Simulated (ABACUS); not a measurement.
The system is SiTe2.

```
Te Si
1.0
     3.80047    0.00000    0.00000
    -1.90024    3.29130    0.00000
     0.00000    0.00000    7.07909
Te Si
2 1
Direct
  0.66667 0.33333 0.22659
  0.33333 0.66667 0.77341
  0.00000 0.00000 0.00000
```

The cell comes from a database or a generator and needn't be the stable form of this composition.

Base run:

* Program: ABACUS 3.10.1
* Functional: PBE
* Potentials or basis: PseudoDojo NC SR 0.4.1 PBE standard
* Cutoff: 1361 eV
* Density cutoff: 5442 eV
* Basis: DZP LCAO (the cutoffs set its grid)
* k mesh: 8 × 8 × 4
* Occupations: fermi-dirac, width 0.05 eV
* Spin: no spin polarisation

Its results: band gap on the k mesh none (metal or under the smearing width); pressure 1.9 GPa; largest force 0.443 eV/Å.

Problem. The run is repeated on the same cell with these changes: basis from DZP LCAO (the cutoffs set its grid) to TZDP LCAO (the cutoffs set its grid); orbital files from Te Te_confined-atom_8au_2s2p2d.orb, Si Si_confined-atom_7au_2s2p1d.orb to Te Te_confined-atom_8au_3s3p3d1f.orb, Si Si_confined-atom_7au_3s3p2d1f.orb. What comes out?

Solution. Band gap on the k mesh none (metal or under the smearing width); pressure 1.1 GPa; largest force 0.301 eV/Å.

Caveats: the atomic orbitals were generated for these runs and aren't a published set; this functional lacks dispersion, which binds the layers, so the pressure and a relaxed spacing across them are unreliable; the basis of atomic orbitals isn't converged, which shifts pressures, moduli and gaps.

Timing: of two timed runs behind this (PBE single point; inputs of 3 atoms), the shorter took 6.8 s of wall time and the longer 14 s, on 4 MPI ranks of AMD EPYC 7B13 (Zen 3). Launch command: `OMP_NUM_THREADS=1 mpirun -np 4 abacus > log`. The hosts were shared, so the times are rough.
